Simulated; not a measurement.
# ZnNi: a fit and a missing row

ZnNi, Pm-3m, a = 2.850 Å. The structure is a COD entry; whether it is the stable form wasn't checked. The program: r2SCAN, PAW, 500 eV, Γ-centred 14×14×14 mesh on 2 atoms, Gaussian smearing 0.10 eV; collinear spin, largest moment 0.2 μB. Symmetry fixes shape and atoms, so the cell is only scaled; pressure is positive in compression.

```
V (Å³/atom) P (GPa)
     10.184    29.15
     10.531    19.79
     10.878    12.08
     11.225     5.54
     11.572     0.02
     11.919    -4.61
     12.267    -8.51
     12.729        ?
```

Q: Take V0 = 11.572 Å³/atom, count pressures from its P0 = 0.02 GPa, fit the third-order Birch–Murnaghan form to the other rows, and predict the missing pressure.

A: With the Eulerian strain f = ½[(V0/V)^(2/3) − 1] and y = (P − P0)/[3f(1 + 2f)^(5/2)], the form is the line y = B0 + 1.5 B0 (B0′ − 4) f. Rows (f, y): 0.04446, 176.5; 0.03243, 173.7; 0.02105, 172.3; 0.01025, 170.6; -0.00975, 166.3; -0.01907, 164.3. Means f = 0.01323, y = 170.62; Σ(Δf)² = 0.002985, ΣΔfΔy = 0.5594; the slope is their ratio. y = 168.1 + 187.4 f GPa, so B0 = 168.1 GPa and B0′ = 4 + 2 × (187.4)/(3 × 168.1) = 4.74. At V = 12.729, f = -0.03078, y = 162.33 and P = -12.77 GPa. The run gave -12.74 GPa, so the fit is 0.03 GPa too low, within twice the rms miss on the fitted rows (0.03 GPa). The form still works here, 22 % of the fitted range beyond its end. Note that the largest moment runs from 0.00 to 0.26 μB along the series.

The largest moment runs from 0.00 to 0.26 μB along the series, so B0 and B0′ hold the change of the moment too.

The state reached may not be the lowest one.

Wall-clock times with 2 atoms in the input, where recorded: r2SCAN single point (7 runs), 24 s to 1.9 min each on one thread of Arm Neoverse V2; r2SCAN cell relaxation, 76 s on one thread of Arm Neoverse V1. Launch command: `dft run input.yaml --threads 1 --pin off --max-ram 2560MiB --backend cpu --events-out ev --progress --plain --runs-dir out`. Each time covers all that its run computed. The hosts were shared, so the times are rough. The program was a development build.
